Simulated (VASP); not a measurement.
A run of VASP 6.6.1 is set up as follows.

The input INCAR:

```
PREC = Accurate ; ENCUT = 600
EDIFF = 1E-6 ; ISMEAR = 0
SIGMA = 0.1 ; LREAL = Auto
LASPH = T ; NELM = 100
ALGO = Fast ; ISIF = 3
LWAVE = F ; LCHARG = F
GGA = PE ; IBRION = 2
NSW = 60 ; EDIFFG = -0.04
```

File KPOINTS:

```
Automatic mesh
0
Gamma
  6 6 1
```

Contents of POSCAR:

```
Mg5H8O9
1.0
    3.1048910600      0.0000000000      0.0000000000
   -1.5524455300      2.6889145400      0.0000000000
    0.0000000000      0.0000000000     21.1680812800
Mg H O
5 8 9
Direct
    0.0000000000      0.0000000000      0.5000000000
    0.0000000000      0.0000000000      0.2806825900
    0.0000000000      0.0000000000      0.7193173800
    0.3333333400      0.6666666900      0.0572612800
    0.6666666900      0.3333333400      0.9427387100
    0.6666666900      0.3333333400      0.5949278500
    0.3333333400      0.6666666900      0.4050721500
    0.6666666900      0.3333333400      0.1520218000
    0.3333333400      0.6666666900      0.8479782300
    0.6666666900      0.3333333400      0.3756039400
    0.3333333400      0.6666666900      0.6243960900
    0.3333333400      0.6666666900      0.1860011700
    0.6666666900      0.3333333400      0.8139988200
    0.6666666900      0.3333333400      0.5494439000
    0.3333333400      0.6666666900      0.4505561000
    0.6666666900      0.3333333400      0.1065214600
    0.3333333400      0.6666666900      0.8934785100
    0.0000000000      0.0000000000      0.0000000000
    0.6666666900      0.3333333400      0.3301225300
    0.3333333400      0.6666666900      0.6698774700
    0.3333333400      0.6666666900      0.2314015500
    0.6666666900      0.3333333400      0.7685984400
```

Potentials or basis: VASP PAW PBE potentials, release 64 (Mg, H, O).

The run is started by

```console
$ cat potpaw_PBE.64/Mg/POTCAR potpaw_PBE.64/H/POTCAR potpaw_PBE.64/O/POTCAR > POTCAR
$ mpirun -np 1 vasp_std > vasp.out
```

**Question.** What does it give for the relaxed volume?

**Answer.** 8.53 Å³/atom.

**Question.** Estimate the relaxed cell.

**Answer.** a = 3.145 Å, b = 3.145 Å, c = 21.906 Å, α = 90.00°, β = 90.00°, γ = 120.00°.

Stress tensor (GPa, compression positive):
```
 0.07  0.00  0.00
 0.00  0.07  0.00
 0.00  0.00 -0.01
```

The PBE cell relaxation behind this (22 atoms in its input) took 30 min of wall time on one MPI rank of Intel Xeon Platinum 8259CL (Skylake/Cascade Lake). The host was shared, so the time is rough.
